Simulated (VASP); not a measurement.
## HfS2: band structure with PBE

HfS2:

```
Hf S
1.0
     3.63966    0.00000    0.00000
    -1.81983    3.15204    0.00000
     0.00000    0.00000    6.05556
Hf S
1 2
Direct
  0.00000 0.00000 0.00000
  0.33333 0.66667 0.23605
  0.66667 0.33333 0.76395
```

The cell is a database's computed one.

| Item | Value |
| --- | --- |
| Program | VASP 6.6.1 |
| Task | band structure |
| Functional | PBE |
| Potentials or basis | VASP PAW PBE potentials, release 64 (Hf_pv, S) |
| Cutoff | 520 eV |
| k mesh | 6 × 6 × 4 |
| Occupations | gaussian, width 0.02 eV |
| Spin | spin-orbit coupling, no magnetisation |
| Ladder | gaps |
| Further INCAR settings | ALGO = Normal; EDIFF = 1e-06; NBANDS = 35 |

The pressure is 1.4 GPa and the largest force is 0.144 eV/Å. The valence electrons inside the program's atomic spheres are Hf 8.33; S 3.77.

Forces in eV/Å, atoms in the order of the input:
```
Hf   0.000  0.000  0.000
S    0.000  0.000  0.144
S    0.000  0.000 -0.144
```

Stress tensor (GPa, compression positive):
```
1.08 0.00 0.00
0.00 1.08 0.00
0.00 0.00 1.91
```

Wall time 2.4 min on 2 MPI ranks on AMD EPYC 9R45 96-Core Processor (Zen 5), on a shared host, peak memory 0.4 GiB a rank.

Caveat: this functional lacks dispersion, which binds the layers, so the pressure and a relaxed spacing across them are unreliable.
